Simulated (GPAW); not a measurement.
The system is CuI.

```
CELL_PARAMETERS angstrom
4.31000 0.00000 0.00000
-2.15500 3.73257 0.00000
0.00000 0.00000 7.09000
ATOMIC_POSITIONS crystal
I 0.66667 0.33333 0.88500
I 0.33333 0.66667 0.38500
Cu 0.66667 0.33333 0.50000
Cu 0.33333 0.66667 0.00000
```

Measurements of this composition are mostly on another form, of space group No. 216.

Base run:

- Program: GPAW 26.7.0
- Functional: PBEsol
- Potentials or basis: PAW data sets generated in the run's folder for this functional
- Cutoff: 600 eV
- Basis: pw
- k mesh: 6 × 6 × 4
- Occupations: fermi-dirac, width 0.05 eV
- Spin: no spin polarisation
- Hubbard terms: Cu d U = 6 eV

Its results: band gap on the k mesh 1.90 eV, direct; pressure -1.3 GPa; largest force 0.162 eV/Å.

After a change of settings the same cell gave: band gap on the k mesh 1.17 eV, direct; pressure -2.4 GPa; largest force 0.150 eV/Å. Which change was it?
A. hubbard terms from Cu d U = 6 eV to none
B. cutoff from 600 eV to 450 eV; k mesh from 6 × 6 × 4 to 6 × 6 × 3; hubbard terms from Cu d U = 6 eV to none
C. hubbard terms from Cu d U = 6 eV to Cu d U = 1 eV
D. hubbard terms from Cu d U = 6 eV to Cu d U = 3 eV

C.

Caveats: with these Cu and Au data sets, volumes or pressures lay over 1.5 % or 2 GPa off other programs in two to four cells of ten; spin-orbit coupling is left out, which moves the levels of the heavy elements.

Wall-clock times with 4 atoms in the input: PBEsol single point, 35 s on one thread of Arm Neoverse V2; PBEsol+U band structure (5 runs), 3.6 to 3.7 min each on one thread of Intel Xeon Platinum 8259CL (Skylake/Cascade Lake); PBEsol band structure, 3.7 min on one thread of Intel Xeon Platinum 8259CL (Skylake/Cascade Lake). The times give a sense of scale, and aren't a controlled comparison. The hosts were shared, so the times are rough.
